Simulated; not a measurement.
# Debugging a calculation of ScAl2

Intended: ScAl2, PBEsol, plane waves and PAW. The input:

```yaml
crystal:
  lattice:
    - [0.0, 1.9990469148, 1.9990469148]
    - [1.9990469148, 0.0, 1.9990469148]
    - [1.9990469148, 1.9990469148, 0.0]
  atoms:
    - { symbol: Sc, position: [0.5, 0.5, 0.5] }
    - { symbol: Sc, position: [0.75, 0.75, 0.75] }
    - { symbol: Al, position: [0.125, 0.125, 0.125] }
    - { symbol: Al, position: [0.625, 0.125, 0.125] }
    - { symbol: Al, position: [0.125, 0.625, 0.125] }
    - { symbol: Al, position: [0.125, 0.125, 0.625] }
basis:
  ecutwfc: 420
kpoints:
  mp_grid: { grid: [8, 8, 8] }
hamiltonian:
  xc: pbesol
scf:
  occupations: { method: gaussian, width: 0.1 }
  max_iter: 94
output:
  forces: true
  stress: true
  eigenvalues: true
```

Command:

```bash
dft run input.yaml --threads 1 --pin off --max-ram 2560MiB --backend cpu --events-out ev --progress --plain --runs-dir out
```

From the log (HF is the Harris–Foulkes energy, dr2 the density residual in eV):

```text
Pseudopotential: Sc, paw, valence charge 11, recommended cutoff 420 eV (normal)
Pseudopotential: Al, paw, valence charge 3, recommended cutoff 420 eV (normal)
Crystal: 6 atoms, lattice volume = 15.977 Å³
Basis set: ecut = 420 eV, 331 PW (Γ), exchange–correlation on 40×40×40 points (8 copies of the dense FFT grid, shifted against one another)
Bands: 23, of which v1, the nominal top of the filled ones, is band 17 counted from 1 (16 counted from 0)
Symmetry: 48 space group operations
Space group: Fd-3m (ITA 227), of the structure as read, at distance tolerance 2.5e-5 Å
k-points: 29 of 512
PAW frozen core: Sc, regenerated for the run's functional, and the local potential with it (the file was generated under x = pbe(κ = 0.804, μ = 0.2195), c = pbe(β = 0.0667))
PAW frozen core: Al, regenerated for the run's functional, and the local potential with it (the file was generated under x = pbe(κ = 0.804, μ = 0.2195), c = pbe(β = 0.0667))
Initial density: superposition of atomic densities, corrected by the library's trained network
SCF iter   1: HF=-6017.945360 eV  Δρ=4.99e-1  dr2=1.67e1
SCF iter   2: HF=-6019.430044 eV  Δρ=2.87e-1  dr2=4.64e0
SCF iter   3: HF=-6019.704946 eV  Δρ=1.45e-1  dr2=2.38e0
SCF iter   4: HF=-6019.328874 eV  Δρ=1.45e-2  dr2=2.36e-2
   ...
SCF iter   8: HF=-6019.337185 eV  Δρ=2.33e-4  dr2=7.83e-6
SCF iter   9: HF=-6019.337183 eV  Δρ=1.16e-4  dr2=1.84e-6
SCF iter  10: F=-6019.337183 eV  HF=-6019.337183 eV  Δρ=8.09e-6  dr2=3.42e-9
Error: refused after 10 iterations: one_centre_occupation = 2.69e0 (threshold 2.00e0); read on the Al atom at site 2 (counted from 0), in its partial waves of l = 2. The loop had accepted its state. The figure is how many electrons the atom's PAW partial-wave expansion lays in one spin orbital inside its sphere …
```

**Question.** What is the cause?
A. Lattice vectors converted from bohr twice
B. An atom listed twice
C. Plain mixing at a large step in a long cell
D. A smearing that washes the moments out
E. A smearing wider than the gap allows

**Answer.** A. Every length is 0.529 of its true value, so the cell is crushed to 15 % of its volume. The cure is the vectors in angstrom.

Fix (which also takes the iteration limit of the reference run):

```diff
 crystal:
   lattice:
-    - [0.0, 1.9990469148, 1.9990469148]
-    - [1.9990469148, 0.0, 1.9990469148]
-    - [1.9990469148, 1.9990469148, 0.0]
+    - [0.0, 3.7776526849, 3.7776526849]
+    - [3.7776526849, 0.0, 3.7776526849]
+    - [3.7776526849, 3.7776526849, 0.0]
 scf:
-  max_iter: 94
```

Result of the mended run: a pressure of -1.03 GPa, no gap.

The mended run took 7.6 s on 1 thread of Intel(R) Xeon(R) Platinum 8259CL CPU @ 2.50GHz (Skylake/Cascade Lake) (shared host), peak memory 0.45 GiB.